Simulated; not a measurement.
Runs of the program on HfS2. The structure is trigonal, space group P-3m1 (No. 164). Conventional cell: a = 3.640 Å, b = 3.640 Å, c = 6.056 Å, α = 90.00°, β = 90.00°, γ = 120.00°. Hf (site symmetry -3m) has 6 S at 2.54 Å as nearest neighbours. Around S (site symmetry 3m) lie 3 Hf at 2.54 Å. The cell is a database's computed one.

| task | level | U | points for each segment of the path | hubbard projectors | double counting | gap on the mesh (eV) | pressure (GPa) | V0 of scaled cells (Å³/atom) | B0 (GPa) | largest force (eV/Å) |
| --- | --- | --- | --- | --- | --- | --- | --- | --- | --- | --- |
| band structure | LDA+U | Hf d U = 3 eV | 14 | ortho-atomic (the default) | fll (the default) | (b) | -1.0 | - | - | 0.02 |
| equation of state | BLYP+D4 | - | - | - | - | - | - | 23.57 | 92 | - |
| equation of state | RPBE | - | - | - | - | - | - | (c) | 85 | - |
| band structure | PBEsol | - | 14 | - | - | (a) | -1.5 | - | - | 0.01 |

Alike in all rows: potentials or basis built-in PAW; no spin polarisation; cell as given; k mesh 8 × 8 × 5; cutoff (eV) 420; smearing fermi-dirac 0.05 eV.

Fill in the values left out.

(a) 1.11; (b) 1.47; (c) 24.23.

Caveats: spin-orbit coupling is left out, which moves the levels of the heavy elements (some runs); the PAW data sets come from PBE, with cores solved anew for the run's functional, which leaves a small shift of forces and pressure (some runs); the potentials were made for another functional, which shifts forces and pressure (some runs); the cell was scaled at fixed shape and fractional positions, which overstates the stiffness of a crystal with free parameters, most of all of layers and chains (some runs); this functional lacks dispersion, which binds the layers, so the pressure and a relaxed spacing across them are unreliable (some runs).

A k mesh can miss the band edges, and the runs leave out spin-orbit coupling on Hf.

Runs at the PBE level aren't shown here.

Wall time of the runs with 3 atoms in the input: PBEsol band structure, 4.2 s; LDA+U band structure, 6.5 s; RPBE equation of state, 13 s; BLYP+D4 equation of state, 14 s. They ran on 2 threads of Arm Neoverse V2. Each time covers all that its run computed. The hosts were shared, so the times are rough. The program was a development build.
